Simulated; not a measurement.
K2S:

```xyz
3
Lattice="0.0000 3.7069 3.7069 3.7069 0.0000 3.7069 3.7069 3.7069 0.0000" Properties=species:S:1:pos:R:3 pbc="T T T"
K     1.8535    1.8535    1.8535
K     5.5604    5.5604    5.5604
S     0.0000    0.0000    0.0000
```

The cell is a database's computed one.

Base run:

- Program: an electronic-structure code
- Functional: PBEsol
- Potentials or basis: all-electron LAPW, inner shells corrected to Dirac's equation
- Cutoff: 119 eV (chosen from the basis error)
- Basis error allowed: 0.002 eV/atom
- k mesh: 6 × 6 × 6
- Occupations: fermi-dirac, width 0.05 eV
- Spin: no spin polarisation

Its results: band gap on the k mesh 2.27 eV, indirect (least direct gap 2.47 eV); pressure -0.6 GPa.

Q: The run is repeated on the same cell with these changes: potentials or basis from all-electron LAPW, inner shells corrected to Dirac's equation to all-electron LAPW, non-relativistic. What comes out?

A: Band gap on the k mesh 2.33 eV, indirect (least direct gap 2.53 eV); pressure -0.6 GPa.

Of two timed runs behind this (PBEsol band structure; inputs of 3 atoms), the shorter took 4.5 s of wall time and the longer 11 s, on 2 threads of Intel Xeon Platinum 8259CL (Skylake/Cascade Lake). The hosts were shared, and the program was a development build.
